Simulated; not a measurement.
Superlattices of relaxed bulk YSe (Fm-3m, 23.02 Å³/atom, gap on the mesh 0.00 eV) and YTe in the same structure; m/n counts planes of the exchanged element, first for YSe. Cell and atoms are relaxed, and the formation energy counts from both relaxed end members.

These are results of DFT PBEsol, scalar-relativistic, plane waves, PAW, not measurements.

Settings: cutoff 420 eV, Γ-centred mesh 12×12×10 on the computed 4-atom cell, Gaussian smearing of 0.10 eV; no spin polarisation.

Start (1/1 along [111]):

```xyz
4
Lattice="-2.0805 3.6035 0.0000 -4.1610 0.0000 0.0000 -2.0805 1.2012 6.7948" Properties=species:S:1:pos:R:3 pbc="T T T"
Se   -4.1610    0.0000    0.0000
Y    -6.2415    3.6035    5.0961
Y    -2.0805    1.2012    1.6987
Te   -4.1610    2.4023    3.3974
```

**Question.** What does the relaxation give?

**Answer.** The free energy falls by 74 meV/atom.

* formation energy (meV/atom): -15.9
* volume (Å³/atom): 25.58
* gap on the mesh (eV): 0

Relaxed structure:
```
Se Y Te
1.0
    -2.07251    3.58965    0.00004
    -4.14498    0.00002    0.00004
    -2.07256    1.19659    6.87611
Se Y Te
1 2 1
Direct
  0.00000 0.00000 0.00000
  0.73819 0.73819 0.78542
  0.26181 0.26181 0.21458
  0.50000 0.50000 0.50000
```

Spin-orbit coupling is left out, which matters for the bands of heavy elements.

Small energy differences in metals hang on the k mesh (about 10 mJ/m² or 1 to 2 meV/atom on the mesh of the relaxation).

Time: 4.2 min on 2 threads of Arm Neoverse V2 (shared host), peak memory 1.2 GiB.